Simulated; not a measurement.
Sr: the change of pressure and energy less free atoms with volume per atom

All results are calculated. Periodic Kohn-Sham DFT of a crystal at fixed atoms; pressure and stress are positive in compression; the energy is the free energy less that of spherical unpolarised free atoms; site moments are those in the method's own spheres, positive along +z.

Cell of the first row (space group P6_3/mmc, No. 194):
```
Sr
1.0
      4.2517     0.0000     0.0000
     -2.1259     3.6821     0.0000
      0.0000     0.0000     6.9547
Sr
2
Direct
  0.33333 0.66667 0.25000
  0.66667 0.33333 0.75000
```

Settings of every row: method all-electron LAPW; functional PBE; relativity scalar; k mesh 10x10x5; filling fermi-dirac; smearing width 0.08 eV; basis error target 1 meV/atom; nucleus gaussian.

Atom start moment: 0 on all atoms.

```csv
row,volume per atom (Å³),pressure (GPa),energy less free atoms (eV/atom)
1,54.44,0.186,-1.6229
2,55.574,-0.057,-1.6234
3,56.708,?,?
4,57.842,-0.486,-1.6194
5,58.976,-0.676,-1.6153
```

Question: what pressure and energy less free atoms should row 3 give?

Worked fit of pressure. Take u = (V_r/V)^(2/3) − 1 with V_r = 56.708 Å³ an atom, which is twice the finite (Eulerian) strain; such expansions in the strain, on which the Birch-Murnaghan equation of state is built, carry the rest volume and the bulk modulus. The shown rows have u = 0.02758, 0.01356, -0.01311, -0.0258. Least squares give pressure = −0.2804 + 16.091 × u + 29.5 × u² GPa; a straight line predicts inner rows, each left out in turn, worse (root mean square 0.012 against 0.00063 GPa). All shown rows lie on it to the printed digit. The pressure vanishes at u = 0.0169, or V = 55.3 Å³ an atom, and there the bulk modulus at fixed shape and fractions is B = −V dP/dV = (2/3)(1 + u) dP/du = 11.6 GPa. Letting shape and atoms relax would as a rule lower it, by much in layered, chain or molecular crystals. The withheld row has u = 0, so the fit gives −0.2804 + 16.091 × (0) + 29.5 × (0)² = -0.280 GPa.

The calculation gave -0.28 GPa. The fit meets it to the printed digit.

Worked fit of energy less free atoms. Take u = (V_r/V)^(2/3) − 1 with V_r = 56.708 Å³ an atom, which is twice the finite (Eulerian) strain; such expansions in the strain, on which the Birch-Murnaghan equation of state is built, carry the rest volume and the bulk modulus. The shown rows have u = 0.02758, 0.01356, -0.01311, -0.0258. Least squares give energy less free atoms = −1.62216 − 0.1507 × u + 4.49 × u² eV/atom; a straight line predicts inner rows, each left out in turn, worse (root mean square 0.0018 against 4.4e-05 eV/atom). All shown rows lie on it to the printed digit. Its lowest point lies at u = 0.0168, or V = 55.31 Å³ an atom, and the curvature there gives the bulk modulus at fixed shape and fractions, B = (4/9)(1 + u)² E″(u)/V = 12 GPa. Letting shape and atoms relax would as a rule lower it, by much in layered, chain or molecular crystals. The withheld row has u = 0, so the fit gives −1.62216 − 0.1507 × (0) + 4.49 × (0)² = -1.6222 eV/atom.

The calculation gave -1.6222 eV/atom. The fit meets it to the printed digit.

Time and hardware: 5 timed runs behind this (inputs of 2 atoms) took 3.5 to 9.5 s of wall time each (median 6.2 s), on one thread (processor not recorded). Launch command: `dft run input.yaml --threads 1 --pin off --max-ram 2048MiB --backend cpu --events-out ev --progress --plain --runs-dir out`. The program was a development build.
